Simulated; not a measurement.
**SrLiGaF6: do the settings matter for the field gradients?**

Cell: a computed structure from the Materials Project (it need not be an observed phase), taken as it stands.

```cif
data_SrLiGaF6
_symmetry_space_group_name_H-M 'P-31c'
_symmetry_Int_Tables_number 163
_cell_length_a 5.2319
_cell_length_b 5.2319
_cell_length_c 10.4680
_cell_angle_alpha 90.000
_cell_angle_beta 90.000
_cell_angle_gamma 120.000
loop_
_atom_site_label
_atom_site_type_symbol
_atom_site_symmetry_multiplicity
_atom_site_Wyckoff_symbol
_atom_site_fract_x
_atom_site_fract_y
_atom_site_fract_z
Li Li 2 d 0.3333 0.6667 0.7500
Sr Sr 2 b 0.0000 0.0000 0.5000
Ga Ga 2 c 0.6667 0.3333 0.7500
F F 12 i 0.6411 0.0189 0.6453
```

One atom of each set is listed.

Reference run. Computed with an electronic-structure code: DFT, PBE, plane waves and PAW, scalar-relativistic, 420 eV cutoff, Γ-centred 5×5×3 k-points, Fermi–Dirac smearing 0.02 eV.

Question: The input is changed as follows: `kpoints.mp_grid.grid`: [5, 5, 3] → [4, 4, 2]; `hamiltonian.xc`: pbe → rpbe. What happens to V_zz (10²¹ V/m²) and η?

Answer: 

| site | V_zz reference | η reference | V_zz changed | η changed |
| --- | --- | --- | --- | --- |
| Sr | -3.09 | 0.00 | -3.07 | 0.00 |
| Ga | 0.25 | 0.00 | 0.25 | 0.00 |
| F | 8.64 | 0.28 | 8.68 | 0.28 |

The largest change of V_zz is on F, from 8.64 to 8.68. In per cent, |V_zz| changes by -1 on Sr, 0 on F (all sites that start above 0.5). Sites with |V_zz| of 0.02 or less aren't listed. Its pressure is 4 GPa, against 0 GPa in the reference run. SCF iterations: 8 and 8. In the changed run the k-mesh is coarser than the standard one, yet the gradients stay close to the reference.

On the reference run: Without spin–orbit coupling (the program notes it for Sr) the gradients can shift by some per cent, and by up to a factor of two, as the program warns.

Of two timed runs behind this (inputs of 18 atoms), the shorter needed 18 s of wall time and the longer 26 s, on one thread of Intel Xeon Platinum 8259CL (Skylake/Cascade Lake). Launch command: `dft run input.yaml --threads 1 --pin off --max-ram 2560MiB --backend cpu --events-out ev --progress --plain --runs-dir out`. The hosts were shared, and the program was a development build.
